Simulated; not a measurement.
# CaMn2As2 (P-3m1): a single-point run

Wanted: a converged single-point run for CaMn2As2 (P-3m1), and a check of what comes out. The structure is shown as the input types it.

Computed with an electronic-structure code (DFT PBE, scalar-relativistic, plane waves, PAW, unless a step's input says otherwise).

3 further runs of the same task are left out: 3 that didn't finish. Runs told in other sessions of the task aren't counted.

## 1. Starting point

The structure is trigonal, space group P-3m1 (No. 164). Conventional cell: a = 4.153 Å, b = 4.153 Å, c = 6.958 Å, α = 90.00°, β = 90.00°, γ = 120.00°. Around As (site symmetry 3m) lie 4 Mn at 2.44 to 2.55 Å and 3 Ca at 3.02 Å. Ca (site symmetry -3m) is surrounded by 6 As at 3.02 Å. Mn (site symmetry 3m) has 4 As at 2.44 to 2.55 Å in its first shell of neighbours.

Coordinates:

```
CELL_PARAMETERS angstrom
4.15275 0.00000 0.00000
-2.07637 3.59639 0.00000
0.00000 0.00000 6.95800
ATOMIC_POSITIONS crystal
As 0.66667 0.33333 0.73658
As 0.33333 0.66667 0.26342
Ca 0.00000 0.00000 0.00000
Mn 0.33333 0.66667 0.61372
Mn 0.66667 0.33333 0.38628
```

## 2. The run

File input.yaml:

```yaml
crystal:
  lattice:
    - [4.152748247202, 0.0, 0.0]
    - [-2.076374123601, 3.596385477598, 0.0]
    - [0.0, 0.0, 6.9579964054]
  atoms:
    - { symbol: As, position: [0.6666666666667, 0.3333333333333, 0.7365838999] }
    - { symbol: As, position: [0.3333333333333, 0.6666666666667, 0.263416317] }
    - { symbol: Ca, position: [0.0, 0.0, -1.405e-07] }
    - { symbol: Mn, position: [0.3333333333333, 0.6666666666667, 0.613716813], spin: 3.5 }
    - { symbol: Mn, position: [0.6666666666667, 0.3333333333333, 0.3862831107], spin: -3.5 }
basis:
  ecutwfc: 420
  ecutrho_ratio: 4
kpoints:
  mp_grid: { grid: [8, 8, 4] }
hamiltonian:
  xc: pbe
scf:
  occupations: { method: gaussian, width: 0.05 }
  max_iter: 50
output:
  forces: true
  stress: true
magnetization:
  spin_polarized: true
total_charge: 0.5
```

Run with:

```sh
$ dft run input.yaml --threads 4 --pin off --max-ram 7168MiB --backend cpu --events-out ev --progress --plain --runs-dir out
```

**Question.** How will this run end, and is anything wrong with its input?

This run ends as converged. Convergence says nothing about whether the input makes sense.

In the input, total_charge is 0.5. The typed charge changes the electron count, so this is no longer the system that was meant.

To check: delete total_charge (the default then holds).

Of two timed runs behind this (inputs of 5 atoms), the shorter took 14 s of wall time and the longer 95 s, on 4 threads of Arm Neoverse V1. The hosts were shared with other jobs. The program was a development build.
